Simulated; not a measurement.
# Si: a jump of Ag

The calculation used DFT PBEsol, scalar-relativistic, plane waves, PAW. Run with 420 eV cutoff, 2×2×2 k-mesh, shifted by half a step, Gaussian smearing of 0.02 eV, no spin polarisation.

In a supercell of 32 host sites with charge +1, interstitial Ag hops to an equivalent place, moving 2.35 Å between the relaxed ends. Climbing-image nudged elastic band at fixed cell with images 0 (start) to 6 (end), the path measured over all atoms, converged to 0.05 eV/Å; the order of the saddle wasn't checked, and the small cell leaves errors of about a tenth of an eV.

Command:

```bash
dft run input.yaml --threads 8 --pin off --max-ram 20480MiB --backend cpu --events-out ev --progress --plain --runs-dir out
```

Input:

```yaml
crystal:
  lattice:
    - [-5.4338342764, 5.4338342764, -5.4338342764]
    - [5.4338342764, -5.4338342764, -5.4338342764]
    - [-5.4338342764, -5.4338342764, 5.4338342764]
  atoms:
    - { symbol: Si, position: [0.5013525209, -9.0295e-06, 0.2518683053] }
    - { symbol: Si, position: [0.2518289031, 0.9999898412, 0.501340277] }
    - { symbol: Si, position: [1.0000586705, 0.9999756876, 0.7352552115] }
    - { symbol: Si, position: [0.7480660329, 0.7480058114, 0.2493994801] }
    - { symbol: Si, position: [0.7351629726, 0.9999724051, 1.0000573948] }
    - { symbol: Si, position: [0.4986636964, 0.7506264553, 0.4986508497] }
    - { symbol: Si, position: [0.2493903906, 0.747995316, 0.7480409766] }
    - { symbol: Si, position: [4.69297e-05, 0.5013408082, 0.251809405] }
    - { symbol: Si, position: [1.0000701425, 0.7357114541, 1.0000578572] }
    - { symbol: Si, position: [0.7504641211, 0.4986588066, 0.4987073184] }
    - { symbol: Si, position: [0.4987088886, 0.4986504886, 0.7504842662] }
    - { symbol: Si, position: [0.2644901726, 0.2644040814, 0.2644801003] }
    - { symbol: Si, position: [0.2517804171, 0.5013331067, 3.70277e-05] }
    - { symbol: Si, position: [1.0000524752, 0.25204858, 0.5013986202] }
    - { symbol: Si, position: [0.7481118918, 0.2494373548, 0.7481002096] }
    - { symbol: Si, position: [0.5014009326, 0.2520600813, 3.78914e-05] }
    - { symbol: Si, position: [0.7499873501, 0.2500099709, 0.500001653] }
    - { symbol: Si, position: [0.5000012355, 0.2499900013, 0.749961219] }
    - { symbol: Si, position: [0.253892596, 0.2539022609, -7.51246e-05] }
    - { symbol: Si, position: [-0.0001028953, 4.57469e-05, 0.4889640517] }
    - { symbol: Si, position: [-0.0001048566, 0.2538845848, 0.2538742946] }
    - { symbol: Si, position: [0.7460719484, 9.0295e-06, 0.7461086068] }
    - { symbol: Si, position: [0.4888857373, 4.6625e-05, -8.67077e-05] }
    - { symbol: Si, position: [0.2499789403, 0.7499903183, 0.4999796952] }
    - { symbol: Si, position: [0.2539624827, 3.33389e-05, 0.2539622179] }
    - { symbol: Si, position: [-1.2355e-06, 0.7461161068, 0.7460126078] }
    - { symbol: Si, position: [0.7460011708, 0.7461299309, -1.653e-06] }
    - { symbol: Si, position: [0.5106830837, 0.5108310604, 0.5107017669] }
    - { symbol: Si, position: [0.4999852366, 0.7499710772, 0.2499580239] }
    - { symbol: Si, position: [0.2501153894, 0.5000119723, 0.7501164769] }
    - { symbol: Si, position: [-0.0001044752, 0.4893158584, -8.51562e-05] }
    - { symbol: Si, position: [0.7501180584, 0.5000141756, 0.2501160229] }
    - { symbol: Ag, position: [-0.000360776, 0.0001416048, -0.0002974178] }
total_charge: 1
basis:
  ecutwfc: 420
  xc_grid: 2
kpoints:
  mp_grid: { grid: [2, 2, 2], shift: [0.5, 0.5, 0.5] }
hamiltonian:
  xc: pbesol
scf:
  occupations: { method: gaussian, width: 0.02 }
output:
  forces: true
neb:
  images: 5
  f_tol: 0.05
  max_iterations: 70
  order_check: false
  final_atoms:
    - { symbol: Si, position: [0.4998846106, -0.0001164769, 0.2499880277] }
    - { symbol: Si, position: [0.2499987645, 1.000038781, 0.5000099987] }
    - { symbol: Si, position: [1.0039280516, 1.0038913932, 0.7499909705] }
    - { symbol: Si, position: [0.7501044752, 0.7500851562, 0.2606841416] }
    - { symbol: Si, position: [0.7500012355, 1.0039873922, 1.0038838932] }
    - { symbol: Si, position: [0.496107404, 0.7500751246, 0.4960977391] }
    - { symbol: Si, position: [0.2611142627, 0.7500867077, 0.749953375] }
    - { symbol: Si, position: [-0.0001180584, 0.4998839771, 0.2499858244] }
    - { symbol: Si, position: [1.0039988292, 0.750001653, 1.0038700691] }
    - { symbol: Si, position: [0.7501048566, 0.4961257054, 0.4961154152] }
    - { symbol: Si, position: [0.4960375173, 0.4960377821, 0.7499666611] }
    - { symbol: Si, position: [0.2393169163, 0.2392982331, 0.2391689396] }
    - { symbol: Si, position: [0.2500147634, 0.5000419761, 2.89228e-05] }
    - { symbol: Si, position: [1.0000126499, 0.249998347, 0.4999900291] }
    - { symbol: Si, position: [0.7501028953, 0.2610359483, 0.7499542531] }
    - { symbol: Si, position: [0.5000210597, 0.2500203048, 9.6817e-06] }
    - { symbol: Si, position: [0.7499475248, 0.2486013798, 0.49795142] }
    - { symbol: Si, position: [0.4981710969, 0.248659723, 0.7500101588] }
    - { symbol: Si, position: [0.2513363036, 0.2513491503, -0.0006264553] }
    - { symbol: Si, position: [0.0018881082, 0.0018997904, 0.5005626452] }
    - { symbol: Si, position: [-0.0004641211, 0.2512926816, 0.2513411934] }
    - { symbol: Si, position: [0.7499413295, 0.0147447885, 0.7500243124] }
    - { symbol: Si, position: [0.5006096094, 0.0019590234, 0.002004684] }
    - { symbol: Si, position: [0.2485990674, 0.7499621086, 0.4979399187] }
    - { symbol: Si, position: [0.2512911114, -0.0004842662, 0.2513495114] }
    - { symbol: Si, position: [0.0148370274, 0.7499426052, 0.7500275949] }
    - { symbol: Si, position: [0.7499298575, 0.7499421428, 0.0142885459] }
    - { symbol: Si, position: [0.4855098274, 0.4855198997, 0.4855959186] }
    - { symbol: Si, position: [0.4982195829, 0.7499629723, 0.2486668933] }
    - { symbol: Si, position: [0.2486474791, 0.4981316947, 0.7500090295] }
    - { symbol: Si, position: [0.0019339671, 0.5006005199, 0.0019941886] }
    - { symbol: Si, position: [0.7499530703, 0.498190595, 0.2486591918] }
    - { symbol: Ag, position: [-0.249639224, -0.2497025822, -0.2501416048] }
```

Course of the band:

```tsv
iteration	largest band force (eV/Å)	climbing image	energies over image 0 (eV)
1	1.820	none	0.000 0.270 0.740 0.994 0.740 0.270 0.000
2	0.495	3	0.000 0.134 0.379 0.503 0.379 0.134 0.000
3	0.063	3	0.000 0.124 0.348 0.458 0.348 0.124 0.000
4	0.006	3	0.000 0.124 0.347 0.457 0.347 0.124 0.000
```

Final band:

```csv
image,path (Å),E − E(0) (eV),Ag x (Å),Ag y (Å),Ag z (Å),force on Ag (eV/Å)
0,0.00,0.000,0.004,-0.001,0.000,0.00
1,0.42,0.124,0.215,0.214,0.213,0.48
2,0.83,0.347,0.446,0.445,0.444,0.45
3,1.25,0.457,0.680,0.679,0.678,0.01
4,1.67,0.347,0.914,0.914,0.913,0.45
5,2.08,0.124,1.145,1.145,1.143,0.48
6,2.50,0.000,1.359,1.360,1.354,0.00
```

Barrier 0.46 eV. The run took 94 s on 8 threads of Intel(R) Xeon(R) Platinum 8259CL CPU @ 2.50GHz (Skylake/Cascade Lake), on a shared host, peak memory 3.3 GiB.